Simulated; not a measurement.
# TlF: a single-point run

Wanted: a converged single-point run for TlF, and a check of what comes out. The structure is shown as the input types it.

Computed with an electronic-structure code (density functional or hybrid calculation with the settings of its input, plane waves (as first typed), unless a step's input says otherwise).

3 further runs of the same task are left out: 3 that didn't finish.

## (1) The system as given

Symmetry: Fm-3m, No. 225, cubic system. Conventional cell: a = 5.513 Å, b = 5.513 Å, c = 5.513 Å, α = 90.00°, β = 90.00°, γ = 90.00°. Tl (site symmetry m-3m) is surrounded by 6 F at 2.76 Å. F (site symmetry m-3m) is surrounded by 6 Tl at 2.76 Å.

Structure file:

```cif
data_structure
_symmetry_space_group_name_H-M 'Fm-3m'
_symmetry_Int_Tables_number 225
_cell_length_a 5.5127
_cell_length_b 5.5127
_cell_length_c 5.5127
_cell_angle_alpha 90.000
_cell_angle_beta 90.000
_cell_angle_gamma 90.000
_cell_volume 167.53
loop_
_atom_site_label
_atom_site_type_symbol
_atom_site_symmetry_multiplicity
_atom_site_Wyckoff_symbol
_atom_site_fract_x
_atom_site_fract_y
_atom_site_fract_z
_atom_site_occupancy
Tl1 Tl 4 a 0.00000 0.00000 0.00000 1
F1 F 4 b 0.50000 0.00000 0.00000 1
```

## (2) Running it

Input file input.yaml:

```yaml
crystal:
  lattice:
    - [0.0, 2.7563748154, 2.7565477209]
    - [2.7560686231, 0.0, 2.7565477209]
    - [2.7560686231, 2.7563748154, 0.0]
  atoms:
    - { symbol: Tl, position: [0.0, 0.0, 0.0] }
    - { symbol: F, position: [0.5, 0.5, 0.5] }
kpoints:
  mp_grid: { grid: [6, 6, 6] }
hamiltonian:
  xc: pbe
scf:
  occupations: { method: fixed }
  n_extra_bands: 4
  max_iter: 62
output:
  forces: true
  stress: true
  eigenvalues: true
basis:
  ecutrho_ratio: 1
```

On the command line:

```bash
dft run input.yaml --threads 4 --pin off --max-ram 3686MiB --backend cpu --events-out ev --progress --plain --runs-dir out
```

What happens when this is run?

This run ends as converged, with warnings (cutoff below recommended). Its log warns: «basis.ecutrho_ratio = 1 (ecutrho = 420 eV) is below the records' recommended 1680 eV»

The suspect setting: basis.ecutrho_ratio is 1. The density grid can't hold the products of the orbitals.

The test: delete basis.ecutrho_ratio (the default then holds).

Time and hardware: of two timed runs behind this (inputs of 2 atoms), the shorter took 0.48 s of wall time and the longer 0.56 s, on 4 threads (processor not recorded). Among them: PBE single point, 0.48 s. The program was a development build.
